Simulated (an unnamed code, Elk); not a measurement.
**Th: Fourier components of the all-electron density**

```
Th
1.0
    -2.05500    2.05500    2.05500
     2.05500   -2.05500    2.05500
     2.05500    2.05500   -2.05500
Th
1
Direct
  0.00000 0.00000 0.00000
```

The conventional cell has a = 4.110 Å, b = 4.110 Å, c = 4.110 Å, α = 90.00°, β = 90.00°, γ = 90.00°. Th (atom 1) has 8 Th at 3.56 Å as nearest neighbours.

The cell comes from COD entry 9008553, which wasn't checked; take it as a given geometry.

Spin–orbit coupling is left out, though it moves levels of the heavy atoms by tenths of an eV or more.

All numbers below come from Elk 11.2.3 with local patches, DFT, PBE, all-electron APW+lo, Dirac cores, scalar-relativistic bands.

Sampling and basis: a Γ-centred 10×10×10 k mesh, Fermi–Dirac smearing of 0.0272 eV, R·Kmax = 8 on the mean sphere radius, lmax = 10, no spin polarisation; local orbitals for empty d or f shells were added to the species files; the unnamed code's LAPW agrees with Elk's plain run of this crystal in finding no gap (where the two part, Elk's levels and gaps are left out).

|F| is in electrons for the cell listed above (1 atom), for atoms at rest (no thermal factor, no anomalous dispersion); h k l refer to that cell's reciprocal vectors, one member of each set of equal d and |F|.

```json
{"h k l": "1 0 -1", "count": "12", "d (Å)": "2.9062", "sin θ/λ (1/Å)": "0.172", "F modulus (e)": "77.30"}
{"h k l": "1 -1 -1", "count": "6", "d (Å)": "2.0550", "sin θ/λ (1/Å)": "0.243", "F modulus (e)": "?"}
{"h k l": "0 2 -1", "count": "24", "d (Å)": "1.6779", "sin θ/λ (1/Å)": "0.298", "F modulus (e)": "67.14"}
{"h k l": "2 0 0", "count": "12", "d (Å)": "1.4531", "sin θ/λ (1/Å)": "0.344", "F modulus (e)": "?"}
{"h k l": "2 -1 1", "count": "24", "d (Å)": "1.2997", "sin θ/λ (1/Å)": "0.385", "F modulus (e)": "61.10"}
{"h k l": "1 -3 1", "count": "8", "d (Å)": "1.1865", "sin θ/λ (1/Å)": "0.421", "F modulus (e)": "58.84"}
{"h k l": "0 1 -3", "count": "48", "d (Å)": "1.0984", "sin θ/λ (1/Å)": "0.455", "F modulus (e)": "?"}
{"h k l": "2 -2 2", "count": "6", "d (Å)": "1.0275", "sin θ/λ (1/Å)": "0.487", "F modulus (e)": "55.03"}
{"h k l": "1 3 -2", "count": "24", "d (Å)": "0.9687", "sin θ/λ (1/Å)": "0.516", "F modulus (e)": "53.43"}
{"h k l": "3 -3 0", "count": "12", "d (Å)": "0.9687", "sin θ/λ (1/Å)": "0.516", "F modulus (e)": "53.43"}
{"h k l": "3 -1 -3", "count": "24", "d (Å)": "0.9190", "sin θ/λ (1/Å)": "0.544", "F modulus (e)": "51.97"}
{"h k l": "1 2 1", "count": "24", "d (Å)": "0.8763", "sin θ/λ (1/Å)": "0.571", "F modulus (e)": "50.65"}
```

Fill in the row 2 0 0.

|F| = 63.81 e.

Fill in the row 1 -1 -1.

|F| = 71.36 e.

Fill in the row 0 1 -3.

|F| = 56.82 e.

What is F(000)?

The number of electrons in the cell, 90.

Wall-clock times: unnamed code, 6.5 s on one thread (processor not recorded). The unnamed code was a development build.
